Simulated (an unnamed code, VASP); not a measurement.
This is a calculation of FeO for the unnamed code.

File input.yaml:

```yaml
crystal:
  lattice:
    - [-1.5804507126, 1.5804507126, 2.055234849]
    - [1.5804507126, -1.5804507126, 2.055234849]
    - [1.5804507126, 1.5804507126, -2.055234849]
  atoms:
    - { symbol: Fe, position: [0.0, 0.0, 0.0], spin: 3.0 }
    - { symbol: O, position: [0.5, 0.5, 0.0] }
hamiltonian:
  xc: pbe
  pseudopotentials: { kind: paw }
magnetization:
  spin_polarized: true
kpoints:
  mp_grid: { grid: [12, 12, 12] }
scf:
  occupations: { method: fermi_dirac, width: 0.05 }
output:
  forces: true
  stress: true
  eigenvalues: true
```

Potentials or basis: unnamed-code PAW.

Command:

```sh
$ dft run input.yaml --threads 2 --pin off --max-ram 5120MiB --backend cpu --events-out ev --progress --plain --runs-dir out
```

**Question.** Translate it to VASP 6.6.1. Potentials there: VASP PAW PBE potentials, release 64 (Fe, O).

**Answer.** As run (the cutoff follows the program's own potentials):

Contents of INCAR:

```
ALGO = Normal ; EDIFF = 1E-7
ENCUT = 520 ; GGA = PE
ISIF = 2 ; ISMEAR = -1
ISPIN = 2 ; LASPH = True
LCHARG = False ; LMAXMIX = 4
LORBIT = 11 ; LREAL = False
LWAVE = False ; MAGMOM = 3 0
NBANDS = 18 ; NELM = 100
PREC = Accurate ; SIGMA = 0.05
```

KPOINTS

```
k-points
0
Gamma
  12 12 12
```

File POSCAR:

```
FeO
1.0
   -1.5804507126      1.5804507126      2.0552348490
    1.5804507126     -1.5804507126      2.0552348490
    1.5804507126      1.5804507126     -2.0552348490
Fe O
1 1
Direct
    0.0000000000      0.0000000000      0.0000000000
    0.5000000000      0.5000000000      0.0000000000
```

Potentials or basis: VASP PAW PBE potentials, release 64 (Fe, O).

Launch:

```sh
$ cat potpaw_PBE.64/Fe/POTCAR potpaw_PBE.64/O/POTCAR > POTCAR
$ mpirun -np 1 vasp_std > vasp.out
```

Both were run:

|  | VASP | unnamed code | unnamed code less VASP |
| --- | --- | --- | --- |
| gap on the k mesh at the Fermi level (eV) | none | none | - |
| pressure (GPa) | -2.3 | -2.4 | -0.11 |
| largest component of the traceless stress (GPa) | 5.71 | 5.33 | -0.372 |
| net moment per atom (μB) | 2.00 | 2.00 | 0.000 |
| size of the moment on the site where the two differ most (μB) | 3.61 | 3.38 | -0.233 |

Site moments also hang on the region over which each program counts them. A gap of «none» marks a metal or a gap that the smearing closes. The two sets of potentials don't hold the same shells in valence.

Caveats: a cell with one magnetic atom can't hold antiferromagnetic order, which such compounds often take; semilocal functionals often make such compounds metallic where correlation or magnetic order opens a gap, which also shifts bond lengths; the pressure holds a Pulay correction of +0.6 GPa for the finite cutoff (unnamed code).

How long it took:

|  | unnamed code | VASP |
| --- | --- | --- |
| wall time | 4.8 s | not given |
| run on | 2 threads | 1 core |
| processor | Intel Xeon at 2.7 GHz | AMD EPYC 9R45 (Zen 5) |
| launch command | `dft run input.yaml --threads 2 --pin off --max-ram 5120MiB --backend cpu --events-out ev --progress --plain --runs-dir out` | `mpirun -np 1 vasp_std > vasp.out` |

Each run was timed once on a host shared with other jobs, which can slow it. A run may also have computed things that aren't shown. The unnamed code was a development build.
